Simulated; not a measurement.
A relaxation computed with an electronic-structure code, from input to last step.

```yaml
crystal:
  lattice:
    - [1.3762231838, 0.7945628257, 4.4056921777]
    - [-1.3762231838, 0.7945628257, 4.4056921777]
    - [0.0, -1.5891256513, 4.4056921777]
  atoms:
    - { symbol: Li, position: [0.0, 0.0, 0.0] }
    - { symbol: Co, position: [0.5, 0.5, 0.5] }
    - { symbol: O, position: [0.2424382399, 0.2424382399, 0.2424382399] }
    - { symbol: O, position: [0.7575617601, 0.7575617601, 0.7575617601] }
basis:
  ecutwfc: 420
kpoints:
  mp_grid: { grid: [12, 12, 12] }
hamiltonian:
  xc: pbe
scf:
  occupations: { method: gaussian, width: 0.02 }
output:
  forces: true
  stress: true
  eigenvalues: true
relax:
  adjacent_minimum: "off"
  f_tol: 0.01
  max_steps: 30
  cell: { stress_tol: 0.1, fix: [volume] }
```

```bash
dft run input.yaml --threads 1 --pin off --max-ram 2560MiB --backend cpu --events-out ev --progress --plain --runs-dir out
```

All numbers below come from DFT PBE, scalar-relativistic, plane waves, PAW.

The volume is held at 0.88 times that of the relaxed cell.

Of 5 frames 4 are shown, positions in Å and forces in eV/Å; the SCF threshold varies from step to step. Steps run on the plane waves of an earlier cell, with a Pulay correction in the pressure. The basis is chosen afresh for the last frame, the zero of the energies, and at times for earlier ones too; energy and pressure step there, also at an unchanged geometry. Spin polarisation was left out; whether the Co atoms would carry moments isn't shown by this run.

```xyz
4
Lattice="1.3762 0.7946 4.4057 -1.3762 0.7946 4.4057 0.0000 -1.5891 4.4057" Properties=species:S:1:pos:R:3:forces:R:3 pbc="T T T" step=1 free_energy_over_end_meV_per_atom=1.64 pressure_GPa=26.20
Li    0.0000    0.0000    0.0000    0.0000    0.0000    0.0000
Co    0.0000    0.0000    6.6085    0.0000    0.0000    0.0000
O     0.0000    0.0000    3.2043    0.0000    0.0000    0.3654
O     0.0000    0.0000   10.0128    0.0000    0.0000   -0.3654
4
Lattice="1.3787 0.7960 4.3897 -1.3787 0.7960 4.3897 0.0000 -1.5920 4.3897" Properties=species:S:1:pos:R:3:forces:R:3 pbc="T T T" step=2 free_energy_over_end_meV_per_atom=0.43 pressure_GPa=25.11
Li    0.0000    0.0000    0.0000    0.0000    0.0000    0.0000
Co    0.0000    0.0000    6.5846    0.0000    0.0000    0.0000
O     0.0000    0.0000    3.1999    0.0000    0.0000    0.1941
O     0.0000    0.0000    9.9692    0.0000    0.0000   -0.1941
4
Lattice="1.3804 0.7970 4.3790 -1.3804 0.7970 4.3790 0.0000 -1.5940 4.3790" Properties=species:S:1:pos:R:3:forces:R:3 pbc="T T T" step=3 free_energy_over_end_meV_per_atom=0.02 pressure_GPa=24.08
Li    0.0000    0.0000    0.0000    0.0000    0.0000    0.0000
Co    0.0000    0.0000    6.5685    0.0000    0.0000    0.0000
O     0.0000    0.0000    3.1996    0.0000    0.0000    0.0142
O     0.0000    0.0000    9.9373    0.0000    0.0000   -0.0142
4
Lattice="1.3802 0.7969 4.3803 -1.3802 0.7969 4.3803 0.0000 -1.5937 4.3803" Properties=species:S:1:pos:R:3:forces:R:3 pbc="T T T" step=5 free_energy_over_end_meV_per_atom=0.00 pressure_GPa=24.04
Li    0.0000    0.0000    0.0000    0.0000    0.0000    0.0000
Co    0.0000    0.0000    6.5705    0.0000    0.0000    0.0000
O     0.0000    0.0000    3.2011    0.0000    0.0000    0.0028
O     0.0000    0.0000    9.9399    0.0000    0.0000   -0.0028
```

The run took 37 s on 1 thread of Arm Neoverse V1 (shared host), peak memory 0.39 GiB.